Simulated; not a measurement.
**AlRu: the effect of functional**

The system is AlRu.

```xyz
2
Lattice="2.9512 0.0000 0.0000 0.0000 2.9512 0.0000 0.0000 0.0000 2.9512" Properties=species:S:1:pos:R:3 pbc="T T T"
Ru    1.4756    1.4756    1.4756
Al    0.0000    0.0000    0.0000
```

The cell isn't the ideal one: volume scaled by 0.96.

Alike in all runs:

```yaml
Program: an electronic-structure code
Task: single point
Potentials_or_basis: all-electron LAPW, scalar-relativistic
Cutoff: 249 eV (chosen from the basis error)
Basis_error_allowed: 0.001 eV/atom
k_mesh: 9 × 9 × 9
Occupations: fermi-dirac, width 0.05 eV
Spin: no spin polarisation
```

| functional | pressure (GPa) |
| --- | --- |
| LDA | 0.6 |
| PBEsol | 5.8 |
| r2SCAN | ? |

Q: What does the run with functional r2SCAN give?

A: Pressure 7.6 GPa.

Runs at the PBE level aren't shown here.

Run times: 3 timed runs behind this (inputs of 2 atoms) took 13 to 19 s of wall time each, on one thread of Intel Xeon at 2.5 GHz (Skylake/Cascade Lake). The hosts were shared, so the times are rough. The program was a development build.
